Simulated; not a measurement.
# How much do the gradients of LaGaO₃ depend on the method?

Cell: a Materials Project structure (computed, not necessarily an observed phase).

Space group Pnma (No. 62); a = 5.5463, b = 7.8505, c = 5.5942 Å.

| site | Wyckoff | site symmetry | x | y | z |
| --- | --- | --- | --- | --- | --- |
| La | 4c | .m. | 0.4952 | 0.2500 | 0.5081 |
| Ga | 4b | -1 | 0.0000 | 0.5000 | 0.5000 |
| O9 | 8d | 1 | 0.7444 | 0.4555 | 0.7458 |
| O10 | 4c | .m. | 0.4991 | 0.7500 | 0.9187 |

One atom of each set is listed.

First run. Computed with an electronic-structure code: DFT, PBE, plane waves and PAW, scalar-relativistic, 420 eV cutoff, Γ-centred 5×3×5 k-points, Fermi–Dirac smearing 0.02 eV.

```json
{"site": "La", "V_zz (10²¹ V/m²)": "-11.09", "η": "0.63"}
{"site": "Ga", "V_zz (10²¹ V/m²)": "-0.81", "η": "0.14"}
{"site": "O9", "V_zz (10²¹ V/m²)": "5.90", "η": "0.04"}
{"site": "O10", "V_zz (10²¹ V/m²)": "6.03", "η": "0.22"}
```

Second run. The same atoms and settings, except that the functional is r2SCAN and the cutoff is 500 eV.

Task: What does the second run give?

Result: 

```tsv
site	V_zz	η	change of V_zz
La	-11.22	0.65	-0.13
Ga	-0.82	0.14	-0.01
O9	5.88	0.04	-0.02
O10	6.01	0.22	-0.02
```

The largest change of V_zz is on La, from -11.09 to -11.22. In per cent, |V_zz| changes by +1 on La, +1 on Ga, 0 on O (all sites that start above 0.5).

Without spin–orbit coupling (the program notes it for La) the gradients can shift by some per cent, and by up to a factor of two, as the program warns.
For the second run: At this cell the r2SCAN pressure is -5 GPa, so with r2SCAN the cell would shrink if it were relaxed. The entry's cell may itself be off.

Run times: of two timed runs behind this (inputs of 20 atoms), the shorter took 39 s of wall time and the longer 64 s, on one thread of Intel Xeon 6975P-C (Granite Rapids). Launch command: `dft run input.yaml --threads 1 --pin off --max-ram 2560MiB --backend cpu --events-out ev --progress --plain --runs-dir out`. The hosts were shared with other jobs. The program was a development build.
